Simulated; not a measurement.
# Bi: changes ranked by their effect on the pressure

```xyz
2
Lattice="3.4886 -3.1326 0.0000 3.4886 3.1326 0.0000 -1.2602 0.0000 3.1136" Properties=species:S:1:pos:R:3 pbc="T T T"
Bi    1.5432    0.0000    0.4440
Bi    4.1738    0.0000    2.6695
```

Atoms are numbered in the order listed.

The cell is the one relaxed in the Materials Project (mp-23157), not relaxed further here; entries there can be hypothetical.

The calculation used DFT, r2SCAN, all-electron LAPW, scalar-relativistic.

Sampling and basis: a Γ-centred 9×9×13 k mesh, Fermi–Dirac smearing of 0.05 eV, basis error target 0.25 meV/atom, no spin polarisation.

Spin–orbit coupling is off unless a change turns it on.

In this reference run the pressure is -0.8 GPa (positive in compression). Each change below is made alone, on the same k mesh, with fractional coordinates held unless an atom is moved; x, y and z are the Cartesian axes.

Task: Order the changes by the shift of the pressure, most negative first.
A. no relativity
B. functional pbe
C. volume scaled by 1.025
D. volume scaled by 0.975
E. functional pbesol
F. functional lda

Result: F (-2.8 GPa), E (-1.6 GPa), C (-1.1 GPa), B (+0.9 GPa), D (+1.3 GPa), A (+2.6 GPa).

Timing: 7 timed runs behind this (inputs of 2 atoms) needed 63 s to 2.9 min of wall time each (median 80 s), on one thread (processor not recorded). The program was a development build.
